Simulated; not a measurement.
SrMg2As2 (P-3m1), axial (c/a) deformation path

The calculation used DFT PBE, scalar-relativistic, plane waves, PAW. Cutoff 420 eV, Γ-centred 9×9×4 k-points, Gaussian smearing of 0.05 eV. No spin polarisation. Energies are free energies at this smearing, counted from the undisturbed cell; pressure is positive in compression.

The starting cell (as given, not relaxed at this level; it stands at 0.8 GPa, and it needn't be the usual structure):

```
Sr Mg As
1.0
     4.41664    0.00000    0.00000
    -2.20832    3.82493    0.00000
     0.00000    0.00000    7.41515
Sr Mg As
1 2 2
Direct
  0.00000 0.00000 0.00000
  0.66667 0.33333 0.37094
  0.33333 0.66667 0.62906
  0.33333 0.66667 0.26263
  0.66667 0.33333 0.73737
```

At fixed volume and fractional coordinates, lengths along (0.000, 0.000, 1.000) are scaled against those across it; ρ is that ratio over its starting value.

```tsv
ρ	ΔE (meV/atom)	pressure (GPa)	gap on the mesh (eV)
0.850	111.8	1.9	0.84
0.920	?	1.1	?
0.960	6.6	0.9	1.21
1.000	0.0	0.8	1.38
1.100	37.1	1.3	1.07
1.200	133.8	2.2	0.28
```

**Question.** Give the withheld values.

**Answer.** ΔE (meV/atom) at ρ = 0.920: 28.5; gap on the mesh (eV) at ρ = 0.920: 1.05.

Time and hardware: 6 of the runs behind this (PBE single point; inputs of 5 atoms) took 10 to 12 s of wall time each (median 11 s), on one thread (processor not recorded). The program was a development build.
